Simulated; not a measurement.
## Does relaxation matter for the field gradients of YF3 with Al replacing Y?

Start: a supercell of YF3 (space group Pnma) built from a Materials Project structure (computed, not necessarily an observed phase), with all atoms left at the host's positions.

```cif
data_Y7AlF24
_symmetry_space_group_name_H-M 'Cm'
_symmetry_Int_Tables_number 8
_cell_length_a 8.7108
_cell_length_b 13.7124
_cell_length_c 7.7316
_cell_angle_alpha 90.000
_cell_angle_beta 124.286
_cell_angle_gamma 90.000
loop_
_atom_site_label
_atom_site_type_symbol
_atom_site_symmetry_multiplicity
_atom_site_Wyckoff_symbol
_atom_site_fract_x
_atom_site_fract_y
_atom_site_fract_z
Al Al 2 a 0.0279 0.5000 0.3692
Y2 Y 2 a 0.5279 0.5000 0.3692
Y3 Y 4 b 0.1588 0.7500 0.1308
Y5 Y 2 a 0.0912 0.5000 0.8692
Y6 Y 2 a 0.5912 0.5000 0.8692
Y7 Y 4 b 0.2221 0.7500 0.6308
F9 F 4 b 0.9829 0.3435 0.8345
F10 F 4 b 0.9829 0.8435 0.8345
F11 F 4 b 0.1485 0.4065 0.6655
F12 F 4 b 0.6485 0.4065 0.6655
F13 F 4 b 0.1015 0.6565 0.3345
F14 F 4 b 0.6015 0.6565 0.3345
F15 F 4 b 0.7671 0.5935 0.1655
F16 F 4 b 0.2671 0.5935 0.1655
F17 F 4 b 0.9071 0.2500 0.4782
F19 F 2 a 0.9289 0.0000 0.0218
F20 F 2 a 0.9289 0.5000 0.0218
F21 F 4 b 0.8211 0.7500 0.9782
F23 F 2 a 0.8429 0.5000 0.5218
F24 F 2 a 0.8429 0.0000 0.5218
```

One atom of each set is listed; the run and its k-mesh use a cell of 32 atoms with edges of 8.12, 7.73, 9.37 Å.

Level of theory: DFT, PBE, plane waves and PAW, scalar-relativistic, 420 eV cutoff, Γ-centred 3×3×3 k-points, Fermi–Dirac smearing 0.01 eV.

The largest force at the start is 1.5 eV/Å. Relaxing the ions at fixed cell moves them by 0.391 Å at most (atom 27, F) and 0.194 Å rms.

```
site  moved (Å)                  first shell before                       first shell after  V_zz before (10²¹ V/m²)  η before
  Al      0.184                  9 F at 2.29–2.48 Å                      8 F at 1.83–2.31 Å                     0.80      0.55
  Y2      0.093                  9 F at 2.29–2.48 Å                      9 F at 2.19–2.50 Å                     6.56      0.44
  Y3      0.063                  9 F at 2.29–2.48 Å                      9 F at 2.21–2.60 Å                     6.40      0.46
  Y5      0.104                  9 F at 2.29–2.48 Å                      9 F at 2.17–2.51 Å                     6.81      0.47
  Y6      0.224                  9 F at 2.29–2.48 Å  8 F at 2.24–2.55 Å; also 1 F at 2.88 Å                     6.38      0.43
  Y7      0.052                  9 F at 2.29–2.48 Å                      9 F at 2.27–2.45 Å                     6.55      0.45
  F9      0.035                  3 Y at 2.29–2.30 Å                      3 Y at 2.31–2.36 Å                    -5.22      0.50
 F10      0.163                  3 Y at 2.29–2.30 Å                      3 Y at 2.28–2.35 Å                    -5.27      0.49
 F11      0.391  2 Y at 2.29–2.30 Å, 1 Al at 2.30 Å      1 Al at 2.00 Å, 2 Y at 2.36–2.39 Å                    -7.76      0.65
 F13      0.112  2 Y at 2.29–2.30 Å, 1 Al at 2.30 Å      2 Y at 2.21–2.29 Å, 1 Al at 2.31 Å                     8.11      0.83
 F15      0.286       1 Al at 2.29 Å, 2 Y at 2.30 Å      1 Al at 2.13 Å, 2 Y at 2.29–2.42 Å                     7.54      0.99
 F20      0.380  2 Y at 2.30–2.48 Å, 1 Al at 2.31 Å                          1 Al at 1.89 Å                    -8.27      0.88
 F23      0.384  2 Y at 2.30–2.31 Å, 1 Al at 2.48 Å          2 Y at 2.17–2.19 Å, angle 150°                    -6.87      0.46
 F24      0.365  1 Al at 2.30 Å, 2 Y at 2.31–2.48 Å                          1 Al at 1.83 Å                     9.12      0.81
```

Problem. How do the gradients change?

Solution. 

```
site  V_zz after  η after  change of V_zz
  Al        2.06     0.94               –
  Y2        9.10     0.95           +2.54
  Y3        7.97     0.98           +1.57
  Y5        9.33     0.99           +2.52
  Y6        9.43     0.28           +3.05
  Y7       -6.84     0.24               –
  F9       -4.68     0.75           +0.54
 F10       -6.21     0.41           -0.94
 F11        7.53     0.99               –
 F13       -5.29     0.44               –
 F15        7.35     0.90           -0.19
 F20        9.36     0.69               –
 F23        6.17     0.38               –
 F24       10.16     0.44           +1.04
```

The largest change of V_zz along a kept axis is on Y6, from 6.38 to 9.43. The whole tensor moves most on Y5, by 9.62 along its most changed direction. In per cent, |V_zz| changes by +25 to +48 on Y, -10 to +18 on F (all sites that start above 0.5, bar those whose gradient vanishes or changes sign or whose main axis turns by over 40°). Where |V_zz| stays above 0.1 and the axes keep their order, η moves most on Y3, from 0.46 to 0.98. On F20, F13, F11, F23, Y7, Al the largest principal value lies along another axis in the second run, so the two V_zz can't be compared directly. The table leaves out 6 of the 20 sites, with |V_zz| up to 6.38; their tensors move by 1.93 at most along any direction. The statements above cover all sites. The host's own positions weren't relaxed first, so part of the change far from the defect can be the host's relaxation.

The defect repeats with the cell of 32 atoms, so it feels its images: sites between two images don't show the values beside a lone defect, and zeros or small values of η there can come from the images' arrangement. F and Y carry a gradient in the pure host already, so the values there aren't the defect's effect alone. Without spin–orbit coupling (the program notes it for Y) the gradients can shift by some per cent, and by up to a factor of two, as the program warns.
Before: The neighbours have not yet relaxed around the defect (largest force 1.5 eV/Å), so a real crystal will differ.
After: The relaxation keeps the site symmetry m of the start, so the impurity can move only within its mirror plane; a start off the site could end lower.

Of two timed runs behind this (inputs of 32 atoms), the shorter took 62 s of wall time and the longer 4.8 min, on one thread of Intel Xeon Platinum 8488C (Sapphire Rapids). Launch command: `dft run input.yaml --threads 1 --pin off --max-ram 3072MiB --backend cpu --events-out ev --progress --plain --runs-dir out`. The machines were shared, and the program was a development build.
